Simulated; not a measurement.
## SnS: a jump of O

Computed with an electronic-structure code, DFT PBE, scalar-relativistic, plane waves, PAW. Run with 420 eV cutoff, 3×3×2 k-mesh, shifted by half a step, Gaussian smearing of 0.02 eV, no spin polarisation.

Host crystal, relaxed:

```cif
data_structure
_symmetry_space_group_name_H-M 'P 1'
_symmetry_Int_Tables_number 1
_cell_length_a 11.4474
_cell_length_b 4.0223
_cell_length_c 4.4566
_cell_angle_alpha 90.000
_cell_angle_beta 90.000
_cell_angle_gamma 90.000
_cell_volume 205.20
loop_
_atom_site_label
_atom_site_type_symbol
_atom_site_fract_x
_atom_site_fract_y
_atom_site_fract_z
_atom_site_occupancy
Sn1 Sn 0.62153 0.25000 0.36950 1
Sn2 Sn 0.37847 0.75000 0.63050 1
Sn3 Sn 0.87847 0.75000 0.86950 1
Sn4 Sn 0.12153 0.25000 0.13050 1
S1 S 0.34985 0.25000 0.02261 1
S2 S 0.65015 0.75000 0.97739 1
S3 S 0.15015 0.75000 0.52261 1
S4 S 0.84985 0.25000 0.47739 1
```

In a supercell of 16 host sites, interstitial O hops to an equivalent place, moving 0.62 Å between the relaxed ends. Climbing-image nudged elastic band at fixed cell with images 0 (start) to 6 (end), the path measured over all atoms, converged to 0.05 eV/Å; the order of the saddle wasn't checked, and the small cell leaves errors of about a tenth of an eV.

Supercell rows in host cell vectors: 0 -1 -1; 0 -1 1; -1 0 0. O was set at (0.250, 0.250, 0.550) of the host cell.

At the relaxed start O has 1 S at 1.66 Å, 1 Sn at 2.21 Å, 1 Sn at 2.52 Å, 1 Sn at 2.91 Å, 1 S at 3.19 Å.

Q: What barrier does the band give, and what surrounds the atom at the top?

A: 0.00 eV at image 1, where O has 1 S at 1.66 Å, 1 Sn at 2.22 Å, 1 Sn at 2.49 Å, 1 Sn at 2.85 Å, 1 S at 3.16 Å. An image lies below the start, so the start isn't the lowest place along this path.

Cost: 1 run of about 24 core-minutes, on Intel Xeon Platinum 8488C (Sapphire Rapids) (shared hosts).